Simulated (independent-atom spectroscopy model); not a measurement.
YCuS₂: electron backscattering and penetration

Material: YCuS₂, density 4.27 g/cm³ (from a cell in the Crystallography Open Database). Simulated by single-scattering Monte Carlo in a thick homogeneous target (6000 tracks per energy, so values carry statistical noise): Dirac partial-wave elastic cross sections of free atoms and continuous slowing down by the Joy-Luo formula, without straggling or secondary electrons. Tracks are followed down to 3 % of the beam energy or 100 eV, whichever is larger.

Beam tilt 0° from the normal.

```
beam (keV)  backscatter coefficient  mean exit energy / beam energy  depth holding 99 % of tracks (nm)  median deposition depth (nm)  radius holding 90 % of exits (nm)
         2                     0.29                            0.68                                 58                            18                                 27
        20                     0.28                            0.69                               2100                           670                               1200
        30                     0.28                            0.69                               4100                          1300                               2300
```

Run: 2.0 s of CPU time on 1 thread of Intel(R) Xeon(R) Processor @ 2.60GHz (shared host), peak memory 0.87 GiB.
